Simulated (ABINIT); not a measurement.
# Sn2Pt (Fm-3m) in ABINIT: settings compared

Aim: see how the results for Sn2Pt move with the level of theory and the settings. Levels: LDA, PBEsol. Tasks: equation of state.

Program: ABINIT 10.8.3 (patched build). These are calculated values, not measurements. Logs are shortened: lines on timing, memory, paths and dates and some standing lists are left out, and cuts for length are marked. The log counts tension as positive stress, the text compression.

## Step 1: Starting point

The structure is cubic, space group Fm-3m (No. 225). Conventional cell: a = 6.425 Å, b = 6.425 Å, c = 6.425 Å, α = 90.00°, β = 90.00°, γ = 90.00°. Pt (site symmetry m-3m) is surrounded by 8 Sn at 2.78 Å. Sn (site symmetry -43m) has 4 Pt at 2.78 Å as nearest neighbours.

## Step 2: Equation of state, LDA

The input, run.abi:

```
# Datasets: one volume each
ndtset 7
getwfk -1
scalecart1 3*0.9795861087
scalecart2 3*0.9864848297
scalecart3 3*0.9932883884
scalecart4 3*1.0000000000
scalecart5 3*1.0066227096
scalecart6 3*1.0131594038
scalecart7 3*1.0196128224

# Pseudopotentials
pp_dirpath "./"
pseudos "Pt.LDA_PW-JTH.xml, Sn.LDA_PW-JTH.xml"

# Structure
acell 3*1.0
rprim
     0.0000000000     6.0707451754     6.0707451754
     6.0707451754     0.0000000000     6.0707451754
     6.0707451754     6.0707451754     0.0000000000
ntypat 2
znucl 78 50
natom 3
typat 1 2 2
xred
     0.0000000000     0.0000000000     0.0000000000
     0.7500000000     0.7500000000     0.7500000000
     0.2500000000     0.2500000000     0.2500000000

# Plane-wave basis
ecut 22.0
pawecutdg 44.0

# k points
kptopt 1
ngkpt 7 7 7
nshiftk 1
shiftk 0.0 0.0 0.0

# Exchange and correlation
ixc 7

# Bands and occupations
nband 23
occopt 3
tsmear 0.00183747

# SCF cycle
nstep 100
tolvrs 1.0e-9

# Output
iomode 3
prtwf 1
prtden 0
prteig 0
prtebands 0
```

Potentials or basis: JTH PAW LDA v2.0.

The run is started by

```console
$ abinit run.abi > log 2>&1
```

run.abo:

```text
.Version 10.8.3 of ABINIT
 DATASET    1 : space group Fm -3 m (#225); Bravais cF (face-center cubic)
================================================================================
 Values of the parameters that define the memory need for DATASET  1.
     intxc =       0    ionmov =       0      iscf =      17    lmnmax =      18
     lnmax =       6     mgfft =      36  mpssoang =       3    mqgrid =    3001
     natom =       3  nloc_mem =       2    nspden =       1   nspinor =       1
    nsppol =       1      nsym =      48    n1xccc =       1    ntypat =       2
    occopt =       3   xclevel =       1
       mpw =        2089          nfft =       46656          nkpt =          20
 PAW method is used; the additional fine FFT grid is defined by:
   mgfftf=        54    nfftf =    157464
================================================================================
================================================================================
[... 71 lines left out ...]
 DATASET    7 : space group Fm -3 m (#225); Bravais cF (face-center cubic)
================================================================================
 Values of the parameters that define the memory need for DATASET  7.
     intxc =       0    ionmov =       0      iscf =      17    lmnmax =      18
     lnmax =       6     mgfft =      40  mpssoang =       3    mqgrid =    3001
     natom =       3  nloc_mem =       2    nspden =       1   nspinor =       1
    nsppol =       1      nsym =      48    n1xccc =       1    ntypat =       2
    occopt =       3   xclevel =       1
       mpw =        2355          nfft =       64000          nkpt =          20
 PAW method is used; the additional fine FFT grid is defined by:
   mgfftf=        54    nfftf =    157464
================================================================================
================================================================================

--------------------------------------------------------------------------------
------------- Echo of variables that govern the present computation ------------
--------------------------------------------------------------------------------
 -outvars: echo values of preprocessed input variables --------
            acell      1.0000000000E+00  1.0000000000E+00  1.0000000000E+00 Bohr
              amu      1.95080000E+02  1.18710000E+02
             ecut      2.20000000E+01 Hartree
           getwfk          -1
              ixc           7
           jdtset        1    2    3    4    5    6    7
         kptrlatt        7    0    0      0    7    0      0    0    7
          kptrlen1     5.88704911E+01
          kptrlen2     5.92850857E+01
          kptrlen3     5.96939613E+01
          kptrlen4     6.00973111E+01
          kptrlen5     6.04953182E+01
          kptrlen6     6.08881559E+01
          kptrlen7     6.12759890E+01
            natom           3
            nband          23
           ndtset           7
            ngfft1         36      36      36
            ngfft2         36      36      36
            ngfft3         40      40      40
            ngfft4         40      40      40
            ngfft5         40      40      40
            ngfft6         40      40      40
            ngfft7         40      40      40
          ngfftdg          54      54      54
             nkpt          20
            nstep         100
             nsym          48
           ntypat           2
           occopt           3
        pawecutdg      4.40000000E+01 Hartree
           prtden           0
        prtebands           0
           prteig           0
            rprim1     0.0000000000E+00  5.9468176433E+00  5.9468176433E+00
                       5.9468176433E+00  0.0000000000E+00  5.9468176433E+00
                       5.9468176433E+00  5.9468176433E+00  0.0000000000E+00
            rprim2     0.0000000000E+00  5.9886980205E+00  5.9886980205E+00
                       5.9886980205E+00  0.0000000000E+00  5.9886980205E+00
                       5.9886980205E+00  5.9886980205E+00  0.0000000000E+00
            rprim3     0.0000000000E+00  6.0300006917E+00  6.0300006917E+00
                       6.0300006917E+00  0.0000000000E+00  6.0300006917E+00
                       6.0300006917E+00  6.0300006917E+00  0.0000000000E+00
            rprim4     0.0000000000E+00  6.0707451754E+00  6.0707451754E+00
                       6.0707451754E+00  0.0000000000E+00  6.0707451754E+00
                       6.0707451754E+00  6.0707451754E+00  0.0000000000E+00
            rprim5     0.0000000000E+00  6.1109499578E+00  6.1109499578E+00
                       6.1109499578E+00  0.0000000000E+00  6.1109499578E+00
                       6.1109499578E+00  6.1109499578E+00  0.0000000000E+00
[... 44 lines left out ...]
            xcart5     0.0000000000E+00  0.0000000000E+00  0.0000000000E+00
                       9.1664249366E+00  9.1664249366E+00  9.1664249366E+00
                       3.0554749789E+00  3.0554749789E+00  3.0554749789E+00
            xcart6     0.0000000000E+00  0.0000000000E+00  0.0000000000E+00
                       9.2259488438E+00  9.2259488438E+00  9.2259488438E+00
                       3.0753162813E+00  3.0753162813E+00  3.0753162813E+00
            xcart7     0.0000000000E+00  0.0000000000E+00  0.0000000000E+00
                       9.2847144335E+00  9.2847144335E+00  9.2847144335E+00
                       3.0949048112E+00  3.0949048112E+00  3.0949048112E+00
             xred      0.0000000000E+00  0.0000000000E+00  0.0000000000E+00
                       7.5000000000E-01  7.5000000000E-01  7.5000000000E-01
                       2.5000000000E-01  2.5000000000E-01  2.5000000000E-01
            znucl       78.00000   50.00000

================================================================================

 chkinp: Checking input parameters for consistency, jdtset=   1.

 chkinp: Checking input parameters for consistency, jdtset=   2.
[... 40 lines left out ...]
 getcut: wavevector=  0.0000  0.0000  0.0000  ngfft=  54  54  54
         ecut(hartree)=     44.000   => boxcut(ratio)=   2.15106

--- Pseudopotential description ------------------------------------------------
- pspini: atom type   1  psp file is ./Pt.LDA_PW-JTH.xml
 Pseudopotential format is: paw10
 basis_size (lnmax)=  6 (lmn_size= 18), orbitals=   0   0   1   1   2   2
 Spheres core radius: rc_sph= 2.51621648
 Shapefunction is SIN type: shapef(r)=[sin(pi*r/rshp)/(pi*r/rshp)]**2
 Radius for shape functions =  2.25451594
 Compensation charge density is not taken into account in XC energy/potential

- pspini: atom type   2  psp file is ./Sn.LDA_PW-JTH.xml
 Pseudopotential format is: paw10
 basis_size (lnmax)=  6 (lmn_size= 18), orbitals=   0   0   1   1   2   2
 Spheres core radius: rc_sph= 2.51086398
 Shapefunction is BESSEL type: shapef(r,l)=aa(1,l)*jl(q(1,l)*r)+aa(2,l)*jl(q(2,l)*r)
 Radius for shape functions =  1.40702157
 Compensation charge density is not taken into account in XC energy/potential

   3.04068084E+03                                ecore*ucvol(ha*bohr**3)
--------------------------------------------------------------------------------

================================================================================

--- !BeginCycle
iteration_state: {dtset: 1, }
solver: {iscf: 17, nstep: 100, nline: 4, wfoptalg: 10, }
tolerances: {tolvrs: 1.00E-09, }
...
[... 384 lines left out ...]
 getcut: wavevector=  0.0000  0.0000  0.0000  ngfft=  40  40  40
         ecut(hartree)=     22.000   => boxcut(ratio)=   2.22152

 getcut : COMMENT -
  Note that boxcut > 2.2 ; recall that boxcut=Gcut(box)/Gcut(sphere) = 2
  is sufficient for exact treatment of convolution.
  Such a large boxcut is a waste : you could raise ecut
  e.g. ecut=   27.143448 Hartrees makes boxcut=2

 Fine grid specifications (used for densities):

 getcut: wavevector=  0.0000  0.0000  0.0000  ngfft=  54  54  54
         ecut(hartree)=     44.000   => boxcut(ratio)=   2.12138
--------------------------------------------------------------------------------
[... 190 lines left out ...]
 getcut: wavevector=  0.0000  0.0000  0.0000  ngfft=  40  40  40
         ecut(hartree)=     22.000   => boxcut(ratio)=   2.20661

 getcut : COMMENT -
  Note that boxcut > 2.2 ; recall that boxcut=Gcut(box)/Gcut(sphere) = 2
  is sufficient for exact treatment of convolution.
  Such a large boxcut is a waste : you could raise ecut
  e.g. ecut=   26.780319 Hartrees makes boxcut=2

 Fine grid specifications (used for densities):

 getcut: wavevector=  0.0000  0.0000  0.0000  ngfft=  54  54  54
         ecut(hartree)=     44.000   => boxcut(ratio)=   2.10714
--------------------------------------------------------------------------------
[... 754 lines left out ...]
-Cartesian components of stress tensor (GPa)         [Pressure= -6.6607E+00 GPa]
- sigma(1 1)=  6.66066103E+00  sigma(3 2)=  0.00000000E+00
- sigma(2 2)=  6.66066103E+00  sigma(3 1)=  0.00000000E+00
- sigma(3 3)=  6.66066103E+00  sigma(2 1)=  0.00000000E+00

== END DATASET(S) ==============================================================
================================================================================

 -outvars: echo values of variables after computation  --------
            acell      1.0000000000E+00  1.0000000000E+00  1.0000000000E+00 Bohr
           etotal1    -1.6697710020E+02
           etotal2    -1.6697880676E+02
           etotal3    -1.6697964064E+02
           etotal4    -1.6697969910E+02
           etotal5    -1.6697906870E+02
           etotal6    -1.6697782752E+02
           etotal7    -1.6697605077E+02
            fcart1    -0.0000000000E+00 -0.0000000000E+00 -0.0000000000E+00
                      -0.0000000000E+00 -0.0000000000E+00 -0.0000000000E+00
                      -0.0000000000E+00 -0.0000000000E+00 -0.0000000000E+00
            fcart2     4.0852913420E-49 -5.8544419098E-32 -4.0852913420E-49
                       4.0852913420E-49 -5.8544419098E-32 -4.0852913420E-49
                      -8.1705826841E-49  1.1708883820E-31  8.1705826841E-49
            fcart3    -1.3082268901E-31 -1.4535854335E-32  1.3082268901E-31
                       2.6164537802E-31  2.9071708669E-32 -2.6164537802E-31
                      -1.3082268901E-31 -1.4535854335E-32  1.3082268901E-31
            fcart4    -2.0213613456E-31  2.0213613456E-31 -2.0213613456E-31
[... 52 lines left out ...]
           xangst3     0.0000000000E+00  0.0000000000E+00  0.0000000000E+00
                       4.7864084184E+00  4.7864084184E+00  4.7864084184E+00
                       1.5954694728E+00  1.5954694728E+00  1.5954694728E+00
           xangst4     0.0000000000E+00  0.0000000000E+00  0.0000000000E+00
                       4.8187499968E+00  4.8187499968E+00  4.8187499968E+00
                       1.6062499989E+00  1.6062499989E+00  1.6062499989E+00
           xangst5     0.0000000000E+00  0.0000000000E+00  0.0000000000E+00
                       4.8506631786E+00  4.8506631786E+00  4.8506631786E+00
                       1.6168877262E+00  1.6168877262E+00  1.6168877262E+00
           xangst6     0.0000000000E+00  0.0000000000E+00  0.0000000000E+00
                       4.8821618738E+00  4.8821618738E+00  4.8821618738E+00
                       1.6273872913E+00  1.6273872913E+00  1.6273872913E+00
           xangst7     0.0000000000E+00  0.0000000000E+00  0.0000000000E+00
                       4.9132592846E+00  4.9132592846E+00  4.9132592846E+00
                       1.6377530949E+00  1.6377530949E+00  1.6377530949E+00
             xred      0.0000000000E+00  0.0000000000E+00  0.0000000000E+00
                       7.5000000000E-01  7.5000000000E-01  7.5000000000E-01
                       2.5000000000E-01  2.5000000000E-01  2.5000000000E-01
 Calculation completed.
```

Wall time 6.7 min (1 thread of Arm Neoverse V1, shared host); peak memory 0.17 GiB.

What came out:

* Equilibrium volume: 21.91 Å³/atom
* Bulk modulus: 118 GPa
* Pressure derivative of the bulk modulus: 5.0

Energy against volume, from the lowest point:
| volume (Å³/atom) | energy (meV/atom) |
| --- | --- |
| 20.776 | 23.57 |
| 21.218 | 8.09 |
| 21.660 | 0.53 |
| 22.102 | 0.00 |
| 22.544 | 5.72 |
| 22.986 | 16.98 |
| 23.428 | 33.09 |

Caveat: pressures at fixed basis lie under the slope of the energies. LDA usually gives volumes a few per cent too small.

[end of part 1 of 2]
